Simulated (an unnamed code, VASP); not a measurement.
MoP: VASP beside the unnamed code

```xyz
2
Lattice="3.2230 0.0000 0.0000 -1.6115 2.7912 0.0000 0.0000 0.0000 3.1910" Properties=species:S:1:pos:R:3 pbc="T T T"
Mo    0.0000    0.0000    0.0000
P     0.0000    1.8608    1.5955
```

Alike in both runs: task single point; functional PBE; k mesh 10 × 10 × 8; occupations gaussian, width 0.1 eV; no spin polarisation.

```csv
,VASP,unnamed code
version,VASP 6.6.1,unnamed code
potentials or method,"VASP PAW PBE potentials, release 54 (Mo_sv, P)",unnamed-code PAW
plane-wave cutoff (eV),520,420
valence electrons in the cell,19,19
```

The unnamed code gave:

```
gap on the k mesh at the Fermi level (eV)       : none
pressure (GPa)                                  : 2.6
largest component of the traceless stress (GPa) : 0.42
```

Q: What did VASP give for the same quantities?

A: gap on the k mesh at the Fermi level (eV): none; pressure (GPa): 2.7; largest component of the traceless stress (GPa): 0.43.

A gap of «none» marks a metal or a gap that the smearing closes. With one functional, cell and mesh, what is left measures potentials, basis and numerics.

How long it took:

|  | VASP | unnamed code |
| --- | --- | --- |
| wall time | not given | 4.7 s |
| run on | 1 core | 2 threads |
| processor | Intel Xeon Platinum 8488C (Sapphire Rapids) | Intel Xeon at 2.5 GHz (Skylake/Cascade Lake) |
| launch command | `python run.py` | `dft run input.yaml --threads 2 --pin off --max-ram 5632MiB --backend cpu --events-out ev --progress --plain --runs-dir out` |

Each run was timed once on a host shared with other jobs, which can slow it. A run may also have computed things that aren't shown. The unnamed code was a development build.
